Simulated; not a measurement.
Computed with an electronic-structure code, DFT PBE, scalar-relativistic, plane waves, PAW. Settings: cutoff 420 eV, Γ-centred meshes spaced at most about 0.3 Å⁻¹, and about 0.25 Å⁻¹ or finer for metals (2π included), Gaussian smearing. No spin polarisation.

Each guess is relaxed in cell and atoms at zero pressure, on a coarse mesh first where it starts far from rest and then on a converged one. The steps can't lower the symmetry of the start, but it can rise. Energies are static (0 K, no zero-point motion).

Two unrelaxed guesses for B2W:

Guess 1.

```xyz
6
Lattice="3.4663 0.0000 0.0000 0.0000 4.6388 0.0000 0.0000 0.0000 4.6582" Properties=species:S:1:pos:R:3 pbc="T T T"
B     2.8449    0.0000    0.0000
B     0.6214    0.0000    0.0000
B     1.7331    2.3194    1.3531
B     1.7331    2.3194    3.3052
W     1.7331    1.0878    0.0000
W     1.7331    3.5510    0.0000
```

Guess 2.

```xyz
6
Lattice="3.4150 0.0000 0.0000 0.0000 3.4150 0.0000 0.0000 0.0000 5.5923" Properties=species:S:1:pos:R:3 pbc="T T T"
B     0.6100    0.6100    1.7699
B     2.8049    2.8049    1.7699
B     2.8049    0.6100    1.7699
B     0.6100    2.8049    1.7699
W     1.7075    1.7075    2.8810
W     0.0000    0.0000    5.5779
```

Task: Which guess leads to the lower structure, and by how much?

Result: Guess 2 ends lower, by 1.28 eV/atom. Guess 1: Pmmm at 12.5 Å³/atom → P4_2/mmc at 22.4 Å³/atom; Guess 2: P4mm at 10.9 Å³/atom → P4/mmm at 10.3 Å³/atom. Counting B atoms around W (those within 1.25 times the shortest such distance or 1.15 times the sum of covalent radii), the end of guess 1 has W 4 and the end of guess 2 has W 8. The end of guess 1 holds B–B pairs (shortest 1.59 Å); in the end of guess 2 the shortest B–B distance is 2.18 Å, near bonding range too. End of guess 1. Conventional cell: a = 5.188 Å, c = 4.984 Å. B has 1 B at 1.59 Å and 2 W at 2.19 Å; W is surrounded by 4 B at 2.19 Å and 2 W at 2.49 Å. End of guess 2. Conventional cell: a = 3.087 Å, c = 3.253 Å. Around B lie 4 B at 2.18 Å and 4 W at 2.24 Å; W has 8 B at 2.24 Å.

Ends held by symmetry can be saddle points. Neither end is the lowest form computed: that has space group P6_3/mmc (No. 194), is reached from a cell as deposited in COD and lies 0.61 eV/atom below the better end. Even the lowest of the cells shown lies +0.27 eV/atom against the elements. These runs have no spin–orbit coupling, which can matter for W.

Some candidate types were left out of the draw beforehand, so a known form may be missing.
